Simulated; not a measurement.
Crystal: FeSb.

```
Sb Fe
1.0
     4.06000    0.00000    0.00000
    -2.03000    3.51606    0.00000
     0.00000    0.00000    5.13000
Sb Fe
2 2
Direct
  0.66667 0.33333 0.75000
  0.33333 0.66667 0.25000
  0.00000 0.00000 0.50000
  0.00000 0.00000 0.00000
```

Alike in all runs: program unnamed; functional PBE; potentials or basis built-in PAW; cutoff 420 eV (not typed: the program's choice for these potentials); k mesh 6 × 6 × 5; occupations fermi-dirac, width 0.05 eV.

Question: Only the start or the spin constraint differs. Which run ends lowest in energy?
A. collinear spin, ferromagnetic start of up to 1.5 μB; fixed moment 3
B. collinear spin, program default start; fixed moment 0
C. collinear spin, ferromagnetic start of up to 3.75 μB; fixed moment 7.5
D. collinear spin, ferromagnetic start of up to 0.75 μB; fixed moment 1.5
E. collinear spin, ferromagnetic start of up to 2.25 μB; fixed moment 4.5
F. collinear spin, ferromagnetic start of up to 3 μB; fixed moment 6

Answer: A.

| start | free energy over the lowest (meV/atom) | net moment (μB) | site or absolute moments (μB) | gap |
| --- | --- | --- | --- | --- |
| collinear spin, ferromagnetic start of up to 1.5 μB; fixed moment 3 | 0.0 | 3.00 | Sb -0.07; Fe +1.62 | - |
| collinear spin, ferromagnetic start of up to 0.75 μB; fixed moment 1.5 | 30.2 | 1.50 | Sb -0.06; Fe +0.90 | - |
| collinear spin, ferromagnetic start of up to 3.75 μB; fixed moment 7.5 | 523.0 | 7.50 | Sb +0.20; Fe +3.15 | - |
| collinear spin, ferromagnetic start of up to 6 μB; fixed moment 12 | 3021.9 | 12.00 | Sb +0.67; Fe +3.99 | - |
| collinear spin, ferromagnetic start of up to 4.5 μB; fixed moment 9 | 1070.8 | 9.00 | Sb +0.36; Fe +3.49 | - |
| collinear spin, program default start; fixed moment 0 | 89.1 | 0.00 | - | - |
| collinear spin, ferromagnetic start of up to 2.25 μB; fixed moment 4.5 | 40.0 | 4.50 | Sb -0.03; Fe +2.26 | - |
| collinear spin, ferromagnetic start of up to 3 μB; fixed moment 6 | 196.4 | 6.00 | Sb +0.07; Fe +2.75 | - |

All polarised runs hold their moment fixed, so the table maps the energy against it. A still lower state may exist.

Caveats: the total moment is fixed, so each spin has its own Fermi level.

Cost: 8 timed runs behind this (PBE single point; inputs of 4 atoms) needed 3.8 to 8.5 s of wall time each (median 5.9 s), on 2 threads of Arm Neoverse V1. Launch command: `dft run input.yaml --threads 2 --pin off --max-ram 5632MiB --backend cpu --events-out ev --progress --plain --runs-dir out`. The hosts were shared, and the program was a development build.
